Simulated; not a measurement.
**GePt3: do energies and stresses tell the same story?**

The calculation used DFT PBEsol, scalar-relativistic, plane waves, PAW.

Settings: cutoff 420 eV, Γ-centred mesh 8×8×10 on the computed 8-atom cell, Gaussian smearing of 0.10 eV; no spin polarisation.

Relaxed cell: C2/m, a = 7.834 Å, b = 7.825 Å, c = 5.474 Å, α = 90.00°, β = 134.05°, γ = 90.00°, 8 atoms in the primitive cell. Whether it is the stable form of this composition wasn't checked.

Energies at zero smearing and pressures from the stress tensor, at volumes with shape and atoms relaxed:
```tsv
V (Å³/atom)	E − E(first) (meV/atom)	P (GPa)
13.266	0.00	41.05
13.718	-96.23	27.65
14.170	-158.22	16.64
14.623	-191.89	7.53
15.075	-202.15	0.00
15.527	-193.10	-6.19
15.979	-168.17	-11.28
16.582	-115.17	-16.62
```

Task: Check P = −dE/dV between neighbouring volumes, and get the bulk modulus from the pressures alone.

Result: With 1 eV/Å³ = 160.2 GPa:
| middle V (Å³/atom) | −ΔE/ΔV (GPa) | mean P (GPa) |
| --- | --- | --- |
| 13.492 | 34.093 | 34.347 |
| 13.944 | 21.960 | 22.143 |
| 14.396 | 11.929 | 12.082 |
| 14.849 | 3.634 | 3.765 |
| 15.301 | -3.206 | -3.094 |
| 15.753 | -8.830 | -8.733 |
| 16.281 | -14.084 | -13.950 |

The two differ by 0.25 GPa at most. The mean of two end pressures misses the average over a step by about ΔV² P″/12, up to 0.21 GPa here; with that taken off 0.04 GPa remains, from the smearing term (the stress is the derivative of the free energy), the finite cutoff, the mesh or the relaxation's tolerance. Around V = 15.075 Å³/atom, the two neighbours give B = −V ΔP/ΔV = 15.075 × 13.72 / 0.904 = 228.6 GPa, against B0 = 226.8 GPa from the Birch–Murnaghan fit of the energies.

Spin–orbit coupling is left out, which can shift energies with elements as heavy as these.

Energies and stresses do tell the same story: both give the same equation of state, through compression and expansion alike. The mean pressure lies above the energy slope in every interval, as expected for a convex P(V) curve. The gap narrows as the cell expands, except in the last interval, where the volume step is wider. That curvature reflects the bonding: under compression, Pauli repulsion between overlapping shells rises steeply, while on expansion the cohesive pull weakens.

The two bulk moduli, 228.6 and 226.8 GPa, are also compatible. A symmetric difference across so stiffening a curve overestimates the slope at its centre, which probably accounts for most of the excess. Either value puts the compound between soft, covalent germanium and stiff platinum, and nearer the latter. This suggests that platinum d-band bonding, with some Ge p admixture, governs the resistance to compression. The agreement shows internal consistency rather than accuracy, since an error of the functional would enter energies and stresses alike.

Wall-clock times with 8 atoms in the input, where recorded: PBEsol single point, 1.7 min; PBEsol fixed-volume relaxation (7 runs), 86 s to 2.2 min each. They ran on 2 threads of AMD EPYC 9R45 (Zen 5). Launch command: `dft run input.yaml --threads 2 --pin off --max-ram 5120MiB --backend cpu --events-out ev --progress --plain --runs-dir out`. Each time covers all that its run computed. The hosts were shared with other jobs. The program was a development build.
